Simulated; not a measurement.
# 181Ta nuclear quadrupole resonance in Sr₃Ta₂ZnO₉

Cell: a computed structure from the Materials Project (it need not be an observed phase), taken as it stands.

Space group P-3m1 (No. 164); a = 5.7253, c = 7.0741 Å, γ = 120.00°.

```
site  Wyckoff  site symmetry       x       y       z
 Sr1       1a           -3m.  0.0000  0.0000  0.0000
 Sr2       2d            3m.  0.6667  0.3333  0.3378
  Ta       2d            3m.  0.6667  0.3333  0.8235
  Zn       1b           -3m.  0.0000  0.0000  0.5000
  O7       3e          .2/m.  0.5000  0.0000  0.0000
 O10       6i            .m.  0.8304  0.6607  0.6768
```

One atom of each set is listed.

Method: Kohn–Sham DFT, r2SCAN, plane waves and PAW, scalar-relativistic, 500 eV cutoff, Γ-centred 5×5×3 k-points, Fermi–Dirac smearing 0.02 eV.

181Ta: I = 7/2, Q = 3170 mb (year-2017 value). Static lattice, zero field.

(1) The simulated lines lie at 21.4, 42.8, 64.3 MHz. What are |C_Q|, η and |V_zz| at Ta?

## Answers

(1) For I = 7/2 and η = 0 the lines are |C_Q|/14 times 1, 2 and 3; η shifts the lowest up most. Here |C_Q| = 300 MHz, η = 0.00 and |V_zz| = 3.91 × 10²¹ V/m². The calculation gives V_zz positive; the lines don't show the sign. The site has 6 O at 1.93–2.07 Å.

An axis of threefold or higher order runs through Ta, so V_zz lies along it and η is zero.

At this cell the r2SCAN pressure is -5 GPa, so with r2SCAN the cell would shrink if it were relaxed. The entry's cell may itself be off. Without spin–orbit coupling the gradients at and beside Ta can be off by some per cent, at some sites by more. With these PAW files V_zz is typically within 2 to 3 % of all-electron values, but misses above 10 % occur on Ta.

Cost: the run behind this (15 atoms in its input) took 46 s of wall time on one thread of Arm Neoverse V1. Launch command: `dft run input.yaml --threads 1 --pin off --max-ram 2560MiB --backend cpu --events-out ev --progress --plain --runs-dir out`. The host was shared with other jobs. The program was a development build.
